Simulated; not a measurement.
# K2PbS2O8: a ladder of calculations

Cell of run 1: a COD entry, taken as it stands.

```cif
data_K2PbS2O8
_symmetry_space_group_name_H-M 'R-3m:H'
_symmetry_Int_Tables_number 166
_cell_length_a 5.4764
_cell_length_b 5.4764
_cell_length_c 20.6012
_cell_angle_alpha 90.000
_cell_angle_beta 90.000
_cell_angle_gamma 120.000
loop_
_atom_site_label
_atom_site_type_symbol
_atom_site_symmetry_multiplicity
_atom_site_Wyckoff_symbol
_atom_site_fract_x
_atom_site_fract_y
_atom_site_fract_z
K K 6 c 0.0000 0.0000 0.7960
Pb Pb 3 a 0.0000 0.0000 0.0000
S S 6 c 0.0000 0.0000 0.5960
O6 O 6 c 0.0000 0.0000 0.6650
O8 O 18 h 0.1550 0.8450 0.5620
```

One atom of each set is listed; the run and its k-mesh use a cell of 13 atoms with edges of 7.56, 7.56, 7.56 Å.

Relaxed positions (PBE, cell held):

K (0.0000, 0.0000, 0.7985)
Pb (0.0000, 0.0000, 0.0000)
S (0.0000, 0.0000, 0.5971)
O6 (0.0000, 0.0000, 0.6692)
O8 (0.1487, 0.8513, 0.5722)

All runs are DFT with the program (plane waves and PAW, scalar-relativistic unless spin–orbit coupling is named, Γ-centred meshes, Fermi–Dirac smearing where given) in this cell.

Run 1: PBE, atoms as given; 420 eV, 5×5×5 k-points, smearing 0.02 eV.
Run 2: PBE, atoms relaxed; 420 eV, 5×5×5 k-points, smearing 0.02 eV.
Run 3: r2SCAN, at the relaxed atoms; 500 eV, 5×5×5 k-points, smearing 0.02 eV.
Run 4: PBE with spin–orbit coupling, at the relaxed atoms; 420 eV, 5×5×5 k-points, smearing 0.02 eV.

Task: What does each run give, and what moves the gradients most?

Result: 

```
run    K V_zz (η)    Pb V_zz (η)    S V_zz (η)   O6 V_zz (η)   O8 V_zz (η)
  1   1.25 (0.00)   -25.2 (0.00)  -2.23 (0.00)  10.43 (0.00)  17.27 (0.11)
  2  -0.44 (0.00)  -17.31 (0.00)  -0.68 (0.00)  13.06 (0.00)  13.24 (0.10)
  3  -0.47 (0.00)  -16.50 (0.00)  -0.69 (0.00)  13.49 (0.00)  13.74 (0.09)
  4  -0.45 (0.00)  -18.30 (0.00)  -0.71 (0.00)  13.09 (0.00)  13.22 (0.11)
```

V_zz in 10²¹ V/m². Against run 1, the gradient tensors on these sites move by at most 7.87 in run 2 (Pb), 8.67 in run 3 (Pb), 6.87 in run 4 (Pb). Taken one at a time, the positions of the atoms (as given or relaxed) move the tensors on these sites by up to 7.87 (largest principal value of the change, on Pb), spin–orbit coupling by 1.00 (Pb), the functional (r2SCAN with its higher cutoff) by 0.80 (Pb).

The database positions were far from equilibrium, so the relaxed structure may not be the compound's real one. In runs 1, 3 the atoms aren't at the calculated equilibrium (largest force 11, 0.67 eV/Å). Run 1: The database positions are far from the calculated equilibrium, so these values describe the entry as written and may be far from the real compound's.

Time and hardware: 4 timed runs behind this (inputs of 13 atoms) took 19 s to 3.4 min of wall time each, on one thread of Arm Neoverse V2. Launch command: `dft run input.yaml --threads 1 --pin off --max-ram 2560MiB --backend cpu --events-out ev --progress --plain --runs-dir out`. The hosts were shared, so the times are rough. The program was a development build.
